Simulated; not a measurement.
# Equation of state of Rb

```cif
data_structure
_symmetry_space_group_name_H-M 'I4_1/amd:1'
_symmetry_Int_Tables_number 141
_cell_length_a 4.7580
_cell_length_b 4.7580
_cell_length_c 16.9773
_cell_angle_alpha 90.000
_cell_angle_beta 90.000
_cell_angle_gamma 90.000
_cell_volume 384.34
loop_
_atom_site_label
_atom_site_type_symbol
_atom_site_symmetry_multiplicity
_atom_site_Wyckoff_symbol
_atom_site_fract_x
_atom_site_fract_y
_atom_site_fract_z
_atom_site_occupancy
Rb1 Rb 4 b 0.50000 0.00000 0.25000 1
```

The runs use the primitive cell with vectors (-2.379, 2.379, 8.489), (2.379, -2.379, 8.489), (2.379, 2.379, -8.489) Å, to which the k mesh refers.

The cell is the one relaxed in the Materials Project (mp-639736), not relaxed further here; entries there can be hypothetical.

Methods: DFT, r2SCAN, all-electron LAPW, scalar-relativistic; DFT, r2SCAN, PAW with the program's default frozen-core files, scalar-relativistic.

For LAPW: a Γ-centred 12×12×12 k mesh, Fermi–Dirac smearing of 0.03 eV, basis error target 0.5 meV/atom, no spin polarisation. PAW takes a cutoff of 500 eV at this cell (files made with PBE, cores remade for this functional). The runs share mesh, smearing and spin set-up. Plane-wave (PAW) pressures include the program's estimate of the Pulay term.

The cell above is scaled evenly, with fractional coordinates and shape held.

| V/V(cell) | V (Å³/atom) | P, LAPW (GPa) | P, PAW (GPa) | free energy over the lowest listed, PAW (meV/atom) |
| --- | --- | --- | --- | --- |
| 0.9405 | 90.368 | 0.21 | 0.20 | 4.4 |
| 0.9800 | 94.163 | 0.09 | 0.09 | 1.0 |
| 1.0000 | 96.085 | 0.04 | 0.04 | 0.2 |
| 1.0200 | 98.006 | 0.00 | -0.01 | 0.0 |
| 1.0600 | 101.850 | -0.08 | -0.09 | 1.1 |

(1) What do Birch–Murnaghan fits to the pressures give?

Answers

(1) LAPW: V0 = 97.87 Å³/atom, B0 = 2 GPa, B0′ = 3.6; PAW: V0 = 97.75 Å³/atom, B0 = 2 GPa, B0′ = 3.6.

Timing: 10 timed runs behind this (inputs of 2 atoms) took 19 to 93 s of wall time each (median 39 s), on one thread (processor not recorded). Launch command: `dft run input.yaml --threads 1 --pin off --max-ram 2048MiB --backend cpu --events-out ev --progress --plain --runs-dir out`. The program was a development build.
